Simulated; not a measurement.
# CsH under compression and expansion

```xyz
2
Lattice="0.0000 3.1880 3.1880 3.1880 0.0000 3.1880 3.1880 3.1880 0.0000" Properties=species:S:1:pos:R:3 pbc="T T T"
Cs    0.0000    0.0000    0.0000
H     3.1880    3.1880    3.1880
```

The cell is COD entry 9008622, as deposited and not checked against the literature; nothing was relaxed.

No spin–orbit coupling, which matters for the heavy atoms here.

Levels of theory: DFT, PBE, all-electron LAPW, scalar-relativistic; DFT, PBE, PAW with the program's default frozen-core files, scalar-relativistic.

For LAPW: a Γ-centred 8×8×8 k mesh, Fermi–Dirac smearing of 0.03 eV, basis error target 0.5 meV/atom, no spin polarisation. PAW takes a cutoff of 420 eV at this cell. The runs share mesh, smearing and spin set-up. Plane-wave (PAW) pressures include the program's estimate of the Pulay term.

The cell above is scaled evenly, with fractional coordinates and shape held.

Problem. Estimate the equilibrium volume and bulk modulus that full-potential LAPW gives for this fixed shape.

Solution. V0 = 33.31 Å³/atom, B0 = 9 GPa, B0′ = 3.7, from a third-order Birch–Murnaghan fit to these pressures:
| V/V(cell) | V (Å³/atom) | P, LAPW (GPa) | P, PAW (GPa) | gap on the k mesh, LAPW (eV) | free energy over the lowest listed, PAW (meV/atom) |
| --- | --- | --- | --- | --- | --- |
| 0.9500 | 30.781 | 0.83 | 0.83 | 2.27 | 6.1 |
| 0.9750 | 31.591 | 0.53 | 0.53 | 2.30 | 2.7 |
| 1.0000 | 32.401 | 0.26 | 0.26 | 2.33 | 0.7 |
| 1.0250 | 33.211 | 0.03 | 0.03 | 2.35 | 0.0 |
| 1.0500 | 34.021 | -0.18 | -0.18 | 2.38 | 0.4 |

PAW's V0 lies 0.00 % from the all-electron value and its B0 0.1 %. Symmetry fixes shape and coordinates here, so this is the relaxed modulus.

Timing: 10 timed runs behind this (inputs of 2 atoms) needed 2.6 to 11 s of wall time each (median 3.1 s), on one thread of Arm Neoverse V1. Launch command: `dft run input.yaml --threads 1 --pin off --max-ram 2048MiB --backend cpu --events-out ev --progress --plain --runs-dir out`. The hosts were shared, and the program was a development build.
